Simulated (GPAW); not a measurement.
The system is ZrSe3.

```
Zr Se
1.0
     5.41090    0.00000    0.00000
     0.00000    3.74880    0.00000
    -1.22942    0.00000    9.36363
Zr Se
2 6
Direct
  0.71500 0.75000 0.34400
  0.28500 0.25000 0.65600
  0.11200 0.75000 0.83100
  0.88800 0.25000 0.16900
  0.54400 0.75000 0.82600
  0.45600 0.25000 0.17400
  0.23800 0.75000 0.44600
  0.76200 0.25000 0.55400
```

Base run:

```yaml
Program: GPAW 26.7.0
Functional: PBEsol
Potentials_or_basis: PAW data sets generated in the run's folder for this functional
Cutoff: 600 eV
Basis: pw
k_mesh: 4 × 5 × 2
Occupations: fermi-dirac, width 0.05 eV
Spin: no spin polarisation
```

Its results: band gap on the k mesh 0.33 eV, indirect (least direct gap 0.60 eV); pressure -0.5 GPa; largest force 0.276 eV/Å.

Q: The run is repeated on the same cell with these changes: functional from PBEsol to LDA; potentials or basis from PAW data sets generated in the run's folder for this functional to the program's PAW data sets (release 1.2.1) made for this functional. What comes out?

A: Band gap on the k mesh 0.30 eV, indirect (least direct gap 0.58 eV); pressure -2.6 GPa; largest force 0.241 eV/Å.

Caveats: this functional lacks dispersion, which binds the layers, so the pressure and a relaxed spacing across them are unreliable (some runs).

Wall time of the runs with 8 atoms in the input: PBEsol band structure, 11 min; LDA band structure, 13 min. They ran on one thread of Arm Neoverse V1. The times give a sense of scale, and aren't a controlled comparison. The hosts were shared with other jobs.
